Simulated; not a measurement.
# HgPd (Potarite) under changes of volume

One of the cells (16.949 Å³/atom); the others are scaled copies at fixed shape and fractional positions:

```xyz
2
Lattice="3.0260 0.0000 0.0000 0.0000 3.0260 0.0000 0.0000 0.0000 3.7020" Properties=species:S:1:pos:R:3 pbc="T T T"
Hg    0.0000    0.0000    0.0000
Pd    1.5130    1.5130    1.8510
```

* Program: an electronic-structure code
* Functional: PBE
* Potentials or basis: built-in PAW
* Cutoff: 420 eV (not typed: the program's choice for these potentials)
* k mesh: 9 × 9 × 7
* Occupations: fermi-dirac, width 0.05 eV
* Spin: no spin polarisation

```csv
volume (Å³/atom),energy over the lowest point (meV/atom),pressure (GPa)
15.932,113.17,20.2
16.271,75.34,15.7
16.610,46.39,11.8
16.949,25.25,8.3
17.288,11.01,5.2
17.627,?,?
17.966,0.00,0.2
```

Problem. What does the run at 17.627 Å³/atom give?

Solution. Energy over the lowest point 2.83 meV/atom; pressure 2.6 GPa.

Worked out: A Birch-Murnaghan fit of order 3 (a polynomial in V^(-2/3)) to the other rows has its minimum at 17.99 Å³/atom, just outside them, with B0 = V·E''(V) = 117 GPa and B' = 5.8 at fixed shape and positions, which overstates the stiffness. It gives 2.83 meV/atom at 17.627 Å³/atom, against the run's 2.83, and -dE/dV = 2.5 GPa, against 2.6.

Energies are extrapolated to zero smearing.

Time and hardware: 7 timed runs behind this (PBE single point; inputs of 2 atoms) needed 1.7 to 2 s of wall time each (median 2 s), on 2 threads of Arm Neoverse V1. Launch command: `dft run input.yaml --threads 2 --pin off --max-ram 5120MiB --backend cpu --events-out ev --progress --plain --runs-dir out`. The hosts were shared, and the program was a development build.
